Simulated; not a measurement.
The system is CaIn.

```
CELL_PARAMETERS angstrom
3.84337 0.00000 0.00000
0.00000 3.84337 0.00000
0.00000 0.00000 3.84337
ATOMIC_POSITIONS crystal
In 0.50000 0.50000 0.50000
Ca 0.00000 0.00000 0.00000
```

The cell comes from a database or a generator and needn't be the stable form of this composition.

Program: an electronic-structure code. Alike in all runs: potentials or basis built-in PAW; cell as given; k mesh 7 × 7 × 7.

Question: Order these runs on this cell by their pressure, lowest first.
A. level r2SCAN; spin off; cutoff (eV) 500; smearing fermi-dirac 0.05 eV
B. level PBEsol+D3(BJ); spin collinear, ferromagnetic start; fixed moment (μB) 3; cutoff (eV) 420; smearing gaussian 0.05 eV
C. level LDA; spin off; cutoff (eV) 420; smearing gaussian 0.05 eV

Answer: C (-3.3 GPa), A (-0.2 GPa), B (3.4 GPa).

Caveats: the PAW data sets come from PBE, with cores solved anew for the run's functional, which leaves a small shift of forces and pressure; the total moment is fixed, so each spin has its own Fermi level (some runs); the thresholds are loose for stress (some runs).

Runs at the PBE level aren't shown here.

Time and hardware: 3 timed runs behind this (inputs of 2 atoms) took 0.73 to 2.3 s of wall time each, on 2 threads of Arm Neoverse V2. For example: LDA single point, 0.73 s; PBEsol+D3(BJ) single point, 1.6 s. The times give a sense of scale, and aren't a controlled comparison. The hosts were shared with other jobs. The program was a development build.
